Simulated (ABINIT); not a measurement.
# LuAs (Fm-3m) in ABINIT: further runs

One crystal, LuAs, is run at these levels: r2SCAN, PBEsol; tasks: single point.

All numbers are computed with ABINIT 10.8.3 (patched build); they aren't measurements. Logs are shortened: lines on timing, memory, paths and dates and some standing lists are left out, and cuts for length are marked. The log counts tension as positive stress, the text compression.

## (1) The structure

The structure is cubic, space group Fm-3m (No. 225). The conventional cell has a = 5.676 Å, b = 5.676 Å, c = 5.676 Å, α = 90.00°, β = 90.00°, γ = 90.00°. Around Lu (site symmetry m-3m) lie 6 As at 2.84 Å. Around As (site symmetry m-3m) lie 6 Lu at 2.84 Å.

The cell is a database's computed one.

## (2) Single point, r2SCAN

Contents of run.abi:

```
# Pseudopotentials
pp_dirpath "./"
pseudos "Lu.GGA_PBE-JTH.xml, As.GGA_PBE-JTH.xml"

# Structure
acell 3*1.0 Angstrom
rprim
     0.0000000000     2.8381907470     2.8381907470
     2.8381907470     0.0000000000     2.8381907470
     2.8381907470     2.8381907470     0.0000000000
ntypat 2
znucl 71 33
natom 2
typat 1 2
xred
     0.5000000000     0.5000000000     0.5000000000
     0.0000000000     0.0000000000     0.0000000000

# Plane-wave basis
ecut 28.0
pawecutdg 50.0

# k points
kptopt 1
ngkpt 5 5 5
nshiftk 1
shiftk 0.0 0.0 0.0

# Exchange and correlation
ixc -497498
usekden 1
pawxcdev 0

# Bands and occupations
nband 24
occopt 3
tsmear 0.00183747

# SCF cycle
nstep 100
tolvrs 1.0e-7

# Output
iomode 3
prtwf 0
prtden 0
prteig 0
prtebands 0
```

Potentials or basis: JTH PAW PBE v2.0.

Started as:

```console
> abinit run.abi > log 2>&1
```

run.abo:

```text
.Version 10.8.3 of ABINIT
 Symmetries : space group Fm -3 m (#225); Bravais cF (face-center cubic)
================================================================================
 Values of the parameters that define the memory need of the present run
     intxc =       0    ionmov =       0      iscf =      17    lmnmax =      32
     lnmax =       8     mgfft =      40  mpssoang =       4    mqgrid =    3001
     natom =       2  nloc_mem =       2    nspden =       1   nspinor =       1
    nsppol =       1      nsym =      48    n1xccc =       1    ntypat =       2
    occopt =       3   xclevel =       2
       mpw =        2199          nfft =       64000          nkpt =          10
 PAW method is used; the additional fine FFT grid is defined by:
   mgfftf=        50    nfftf =    125000
================================================================================
================================================================================

--------------------------------------------------------------------------------
------------- Echo of variables that govern the present computation ------------
--------------------------------------------------------------------------------
 -outvars: echo values of preprocessed input variables --------
            acell      1.8897261259E+00  1.8897261259E+00  1.8897261259E+00 Bohr
              amu      1.74967000E+02  7.49215900E+01
             ecut      2.80000000E+01 Hartree
              ixc     -497498
         kptrlatt        5    0    0      0    5    0      0    0    5
          kptrlen      3.79249878E+01
            natom           2
            nband          24
            ngfft          40      40      40
          ngfftdg          50      50      50
             nkpt          10
            nstep         100
             nsym          48
           ntypat           2
           occopt           3
        pawecutdg      5.00000000E+01 Hartree
         pawxcdev           0
           prtden           0
        prtebands           0
           prteig           0
          prtkden           1
            prtwf           0
            rprim      0.0000000000E+00  2.8381907470E+00  2.8381907470E+00
                       2.8381907470E+00  0.0000000000E+00  2.8381907470E+00
                       2.8381907470E+00  2.8381907470E+00  0.0000000000E+00
          spgroup         225
           tolvrs      1.00000000E-07
           tsmear      1.83747000E-03 Hartree
            typat      1  2
          usekden           1
           useylm           1
           xangst      2.8381907470E+00  2.8381907470E+00  2.8381907470E+00
                       0.0000000000E+00  0.0000000000E+00  0.0000000000E+00
            xcart      5.3634032049E+00  5.3634032049E+00  5.3634032049E+00
                       0.0000000000E+00  0.0000000000E+00  0.0000000000E+00
[... 158 lines left out ...]

 cartesian coordinates (angstrom) at end:
    1      2.83819074700000     2.83819074700000     2.83819074700000
    2      0.00000000000000     0.00000000000000     0.00000000000000

 cartesian forces (hartree/bohr) at end:
    1     -0.00000000000000    -0.00000000000000    -0.00000000000000
    2     -0.00000000000000    -0.00000000000000    -0.00000000000000
 frms,max,avg= 0.0000000E+00 0.0000000E+00   0.000E+00  0.000E+00  0.000E+00 h/b

 cartesian forces (eV/Angstrom) at end:
    1     -0.00000000000000    -0.00000000000000    -0.00000000000000
    2     -0.00000000000000    -0.00000000000000    -0.00000000000000
 frms,max,avg= 0.0000000E+00 0.0000000E+00   0.000E+00  0.000E+00  0.000E+00 e/A
 length scales=  1.889726125908  1.889726125908  1.889726125908 bohr
              =  1.000000000000  1.000000000000  1.000000000000 angstroms
 Fermi (or HOMO) energy (hartree) =   0.23502   Average Vxc (hartree)=  -0.39747
 Eigenvalues (hartree) for nkpt=  10  k points:
 kpt#   1, nband= 24, wtk=  0.00800, kpt=  0.0000  0.0000  0.0000 (reduced coord)
  -1.88574   -1.05864   -1.05864   -1.05808   -1.05808   -1.05808   -0.78214   -0.78214
  -0.78214   -0.20455    0.05760    0.05760    0.05760    0.05937    0.06089    0.06089
   0.06089    0.26329    0.26329    0.26329    0.30532    0.30532    0.30532    0.33601
      occupation numbers for kpt#   1
   2.00000    2.00000    2.00000    2.00000    2.00000    2.00000    2.00000    2.00000
   2.00000    2.00000    2.00000    2.00000    2.00000    2.00000    2.00000    2.00000
   2.00000    0.00000    0.00000    0.00000    0.00000    0.00000    0.00000    0.00000
 prteigrs : prtvol=0 or 1, do not print more k-points.

--- !EnergyTerms
iteration_state     : {dtset: 1, }
comment             : Components of total free energy in Hartree
kinetic             :  1.80842843377587E+01
hartree             :  9.78651186712362E+01
xc                  : -7.62928262993858E+00
Ewald energy        : -2.19750047055547E+02
psp_core            :  1.27119370392879E+01
local_psp           : -2.47216362728232E+02
PAW spherical_terms : -2.19364917005193E+00
internal            : -3.48128001535486E+02
'-kT*entropy'       : -1.23126272812754E-04
total_energy        : -3.48128124661759E+02
total_energy_eV     : -9.47304886326015E+03
...

--- !EnergyTermsDC
iteration_state     : {dtset: 1, }
comment             : '"Double-counting" decomposition of free energy'
band_energy         : -1.76526544167218E+01
Ewald energy        : -2.19750047055547E+02
psp_core            :  1.27119370392879E+01
xc_dc               : -9.51106596135450E+01
PAW spherical_terms : -2.83265188177191E+01
internal            : -3.48127942864245E+02
'-kT*entropy'       : -1.23126272812754E-04
total_energy_dc     : -3.48128065990518E+02
total_energy_dc_eV  : -9.47304726673434E+03
...

--- !EnergyTermsWithPAWCore
iteration_state     : {dtset: 1, }
comment             : 'Components of total free energy, including PAW core contributions'
Total energy        : -1.68253545704405E+04
Total energy DC     : -1.68253545117693E+04
Total energy (eV)   : -4.57841221941839E+05
Total energy DC (eV): -4.57841220345313E+05
...

 Cartesian components of stress tensor (hartree/bohr^3)
  sigma(1 1)= -7.44637607E-06  sigma(3 2)=  0.00000000E+00
  sigma(2 2)= -7.44637607E-06  sigma(3 1)=  0.00000000E+00
  sigma(3 3)= -7.44637607E-06  sigma(2 1)=  0.00000000E+00

-Cartesian components of stress tensor (GPa)         [Pressure=  2.1908E-01 GPa]
- sigma(1 1)= -2.19079948E-01  sigma(3 2)=  0.00000000E+00
- sigma(2 2)= -2.19079948E-01  sigma(3 1)=  0.00000000E+00
- sigma(3 3)= -2.19079948E-01  sigma(2 1)=  0.00000000E+00

== END DATASET(S) ==============================================================
================================================================================

 -outvars: echo values of variables after computation  --------
            acell      1.8897261259E+00  1.8897261259E+00  1.8897261259E+00 Bohr
           etotal     -3.4812806599E+02
            fcart     -0.0000000000E+00 -0.0000000000E+00 -0.0000000000E+00
                      -0.0000000000E+00 -0.0000000000E+00 -0.0000000000E+00
            rprim      0.0000000000E+00  2.8381907470E+00  2.8381907470E+00
                       2.8381907470E+00  0.0000000000E+00  2.8381907470E+00
                       2.8381907470E+00  2.8381907470E+00  0.0000000000E+00
           strten     -7.4463760726E-06 -7.4463760726E-06 -7.4463760726E-06
                       0.0000000000E+00  0.0000000000E+00  0.0000000000E+00
           xangst      2.8381907470E+00  2.8381907470E+00  2.8381907470E+00
                       0.0000000000E+00  0.0000000000E+00  0.0000000000E+00
             xred      5.0000000000E-01  5.0000000000E-01  5.0000000000E-01
                       0.0000000000E+00  0.0000000000E+00  0.0000000000E+00
 Calculation completed.
```

It took 2.9 min on 1 thread of Arm Neoverse V1, shared host; peak memory 0.19 GiB.

Results:

| Item | Value |
| --- | --- |
| Free energy | -9473.0473 eV |
| Pressure | 0.2 GPa |
| Band gap on the k mesh | none (metal or under the smearing width) |
| Valence electrons inside the program's atomic spheres | Lu 22.66; As 12.78 |

Levels at points of the mesh, in eV from the Fermi level:
```tsv
k point	band 17	band 18	band 19	band 20	band 21	band 22	band 23	band 24
(0.00, 0.00, 0.00)	-4.74	0.77	0.77	0.77	1.91	1.91	1.91	2.75
```

Caveat: the k mesh is coarse (spacing up to 0.38 Å⁻¹), so the values aren't converged; totals of a meta-GGA on PAW files have another zero than those of a GGA; the PAW data sets were made with another functional, which shifts forces and pressure a little. Spin-orbit coupling is left out, which matters for the levels of Lu.

## (3) Single point, PBEsol

Contents of run.abi:

```
# Pseudopotentials
pp_dirpath "./"
pseudos "Lu.GGA_PBE-JTH.xml, As.GGA_PBE-JTH.xml"

# Structure
acell 7.5849975477 7.5849975477 7.5849975477
rprim
     0.0000000000     0.7071067812     0.7071067812
     0.7071067812     0.0000000000     0.7071067812
     0.7071067812     0.7071067812     0.0000000000
ntypat 2
znucl 71 33
natom 2
typat 1 2
xred
     0.5000000000     0.5000000000     0.5000000000
     0.0000000000     0.0000000000     0.0000000000

# Plane-wave basis
ecut 625.861884 eV
pawecutdg 45.0

# k points
kptopt 1
ngkpt 6 6 6
nshiftk 1
shiftk 0.0 0.0 0.0

# Exchange and correlation
ixc -116133

# Bands and occupations
nband 24
occopt 3
tsmear 0.05 eV

# SCF cycle
nstep 100
tolvrs 1.0e-9

# Output
iomode 3
prtwf 0
prtden 0
prteig 0
prtebands 0
enunit 1
prtvol 2
```

Potentials or basis: JTH PAW PBE v2.0.

Started as:

```console
> abinit run.abi > log 2>&1
```

It took 83 s on 1 thread of Arm Neoverse V1, shared host; peak memory 0.16 GiB.

It converged, with:

- Free energy: -10655.9588 eV
- Pressure: -2.9 GPa
- Band gap on the k mesh: none (metal or under the smearing width)
- Valence electrons inside the program's atomic spheres: Lu 22.68; As 12.76

Levels at points of the mesh, in eV from the Fermi level:
```
           k point  band 16  band 17  band 18  band 19  band 20  band 21  band 22  band 23  band 24
(0.00, 0.00, 0.00)    -4.49    -4.49     0.96     0.96     0.96     1.70     1.70     1.70     2.61
(0.50, 0.00, 0.00)    -4.50    -4.49    -4.48    -1.90    -1.90     3.97     4.37     4.37     4.39
(0.50, 0.50, 0.00)    -4.50    -4.50    -3.18    -0.65    -0.65    -0.34     3.01     3.79     5.27
```

Caveat: the PAW data sets were made with another functional, which shifts forces and pressure a little. Spin-orbit coupling is left out, which matters for the levels of Lu.
